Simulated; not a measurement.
A plane-wave DFT run (scalar-relativistic PAW potentials unless the input names others): input and command.

```yaml
crystal:
  lattice:
    - [3.7823714927, 0.0, 0.0]
    - [-1.8911857463, 3.2756297992, 0.0]
    - [0.0, 0.0, 4.9671203608]
  atoms:
    - { symbol: Te, position: [0.3333333333, 0.6666666667, 0.2775711712] }
    - { symbol: Te, position: [0.6666666667, 0.3333333333, 0.7224288288] }
    - { symbol: Rh, position: [0.0, 0.0, 0.0] }
basis:
  ecutwfc: 420
  xc_grid: 3
kpoints:
  mp_grid: { grid: [12, 12, 8] }
hamiltonian:
  xc: pbe
  dispersion: d3bj
scf:
  occupations: { method: gaussian, width: 0.1 }
  lower_state_search: "off"
output:
  forces: true
  eigenvalues: true
  stress: true
```

```bash
dft run input.yaml --threads 1 --pin off --max-ram 2560MiB --backend cpu --events-out ev --progress --plain --runs-dir out
```

Abridged log:
```
Basis set: ecut = 420 eV, 1229 PW (Γ), exchange–correlation on 81×81×108 points (27 copies of the dense FFT grid, shifted against one another)
Bands: 30, of which v1, the nominal top of the filled ones, is band 25 counted from 1 (24 counted from 0)
Symmetry: 12 space group operations
k-points: 131 of 1152
SCF iter   1: F=—  HF=-20365.220072 eV  |F-HF|=—  |Δ(HF+E_count)|=         —  Δρ=4.01e-3  dr2=1.27e-2  ethr=1.77e-3  ⟨swp⟩=6.2  Hψ=16795  notcnv=0
SCF iter   2: F=—  HF=-20365.219337 eV  |F-HF|=—  |Δ(HF+E_count)|=   7.34e-4  Δρ=1.87e-3  dr2=2.88e-3  ethr=2.60e-5  ⟨swp⟩=2.0  Hψ=5460  notcnv=0
SCF iter   3: F=—  HF=-20365.219284 eV  |F-HF|=—  |Δ(HF+E_count)|=   5.32e-5  Δρ=4.41e-4  dr2=1.33e-4  ethr=5.88e-6  ⟨swp⟩=2.1  Hψ=4260  notcnv=0
SCF iter   4: F=—  HF=-20365.219298 eV  |F-HF|=—  |Δ(HF+E_count)|=   1.41e-5  Δρ=8.22e-5  dr2=5.78e-6  ethr=2.71e-7  ⟨swp⟩=2.0  Hψ=4995  notcnv=0
SCF iter   5: F=—  HF=-20365.219297 eV  |F-HF|=—  |Δ(HF+E_count)|=   1.03e-6  Δρ=3.54e-5  dr2=1.06e-6  ethr=1.18e-8  ⟨swp⟩=3.0  Hψ=7210  notcnv=0
SCF iter   6: F=-20365.219297 eV  HF=-20365.219297 eV  |F-HF|=9.09e-10  |Δ(HF+E_count)|=   1.12e-7  Δρ=9.39e-6  dr2=5.80e-8  ethr=2.04e-10  ⟨swp⟩=7.4  Hψ=19907  notcnv=0
SCF 1 converged in 6 iterations: F = -20365.219297 eV  dr2 = 5.80e-8
SCF converged after 6 iterations
Free energy (F): -20365.219297 eV
Harris-Foulkes:  -20365.219297 eV  (|F-HF|=9.09e-10)
Internal energy: -20365.212419 eV  (E = F + TS)
E sigma→0 (E₀):  -20365.215858 eV
Entropy (-TS):   -0.006878 eV (-2.293 meV/atom)
Fermi energy:    15.959958 eV
  E_disp       = -1.845490  (pairwise vdW)
--- Forces (eV/Å), atoms counted from 1 ---
  atom   1  Te     0.00000000     0.00000000     0.00225367
  atom   2  Te     0.00000000     0.00000000    -0.00225367
  atom   3  Rh     0.00000000     0.00000000     0.00000000
--- Stress (GPa, compression-positive) ---
       13.394127       0.000000       0.000000
        0.000000      13.394127       0.000000
        0.000000       0.000000      13.410485
  P = ⅓ Tr σ = 13.3996 GPa (133.996 kbar)
```

Apart from outputs, empty bands and the relaxation, which only the reference makes, the input differs from a reference run on usual settings in scf.lower_state_search: not typed → "off"; basis.xc_grid: not typed → 3. The reference, at the same geometry, ended its own course with pressure 13.40 GPa, largest force 0.002 eV/Å, no gap on the mesh. This run converged in 6 SCF iterations with an energy at zero smearing within 0.01 meV/atom of the reference's, pressure 13.40 GPa, largest force 0.002 eV/Å, no gap on the mesh.

It took 9.8 s on 1 thread of Arm Neoverse V2 (shared host), peak memory 0.48 GiB.